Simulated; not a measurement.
CsO

**What was measured.** A cell as deposited of orthorhombic CsO (space group Immm), temperature not stated, from the Crystallography Open Database (1963), has axes, shortest first, 4.322, 6.430, 7.517 Å and 26.11 Å³/atom.

Computed with an electronic-structure code (plane waves, PAW, 420 eV cutoff): PBE, scalar-relativistic, no spin polarisation, 10×10×10 k-mesh, Gaussian smearing of 0.05 eV; PAW files: the program's generated set soft_2.

```xyz
4
Lattice="-2.1888 3.2936 3.8215 2.1888 -3.2936 3.8215 2.1888 3.2936 -3.8215" Properties=species:S:1:pos:R:3 pbc="T T T"
Cs    0.0000    0.0000    1.9650
Cs    0.0000    0.0000    5.6780
O     0.0000    4.0481    0.0000
O     0.0000    2.5390    0.0000
```

The chain of runs began from a cell as deposited in COD, expanded in volume.

The cell above was scaled in volume, and shape and atoms were relaxed at each volume within its symmetry. Energies are counted from the cell above.

Cell and atoms are those of this level's equilibrium.

```json
{"V (Å³/atom)": "26.447", "ΔE (meV/atom)": "2.97", "P from the stress (GPa)": "0.90"}
{"V (Å³/atom)": "26.998", "ΔE (meV/atom)": "0.74", "P from the stress (GPa)": "0.42"}
{"V (Å³/atom)": "27.549", "ΔE (meV/atom)": "0.00", "P from the stress (GPa)": "0.01"}
{"V (Å³/atom)": "28.100", "ΔE (meV/atom)": "0.59", "P from the stress (GPa)": "-0.33"}
{"V (Å³/atom)": "28.651", "ΔE (meV/atom)": "2.30", "P from the stress (GPa)": "-0.62"}
```

**Question.** Do the energies and the pressures agree? Compare −ΔE/ΔV between neighbouring points (1 meV/Å³ = 0.1602 GPa) with the mean of their pressures.

**Answer.** 
```csv
interval (Å³/atom),−ΔE/ΔV (GPa),mean P (GPa)
26.45 to 27.00,0.7,0.7
27.00 to 27.55,0.2,0.2
27.55 to 28.10,-0.2,-0.2
28.10 to 28.65,-0.5,-0.5
```
They differ by 0.02 GPa at most.

**Question.** What do the two routes give for V0, B0 and B0′?

**Answer.** A third-order Birch–Murnaghan fit of the energies: V0 = 27.56 Å³/atom, B0 = 18.9 GPa, B0′ = 6.5. A polynomial of P in ln V, with B = −dP/d ln V at P = 0: V0 = 27.57 Å³/atom, B0 = 18.8 GPa, B0′ = 7.4. B0′ isn't converged to its last digit.

B0·V0 = 18.9 GPa × 27.56 Å³ = 3.26 eV/atom sets the scale: near the minimum ΔE ≈ ½ B0 V0 x², with x = V/V0 − 1, and a pressure of 0.19 GPa squeezes the volume by about 1 %. At the ends of the curve: x = −4.1 % predicts 2.7 meV/atom and the run gives 3.0; x = +3.9 % predicts 2.5 meV/atom and the run gives 2.3. The lopsidedness is anharmonic: atoms resist being pushed together more than being pulled apart.

**Comparison.** The computed cell (4.378, 6.587, 7.643 Å, 27.55 Å³/atom) differs from the database's by +5.5 % in volume, about +1.8 % in length. The axes miss by +1.3 %, +2.4 %, +1.7 %. PBE usually overestimates volumes by a few per cent. The static lattice also lacks zero-point motion and thermal expansion, roughly 2.4 to 6.0 % in volume at 300 K (room temperature assumed) by Grüneisen's rule, γ·3k_BT/(B0·V0) with γ of 1 to 2.5, so its own overestimate is larger than the figure.

No spin–orbit coupling, a notable omission for heavy elements.

Wall times with 4 atoms in the input, where recorded: PBE fixed-volume relaxation (4 runs), 52 to 59 s each; PBE single point, 60 s. They ran on 2 threads of Arm Neoverse V2. Launch command: `dft run input.yaml --threads 2 --pin off --max-ram 2662MiB --backend cpu --events-out ev --progress --plain --runs-dir out`. The times give a sense of scale, and aren't a controlled comparison. The hosts were shared with other jobs. The program was a development build.
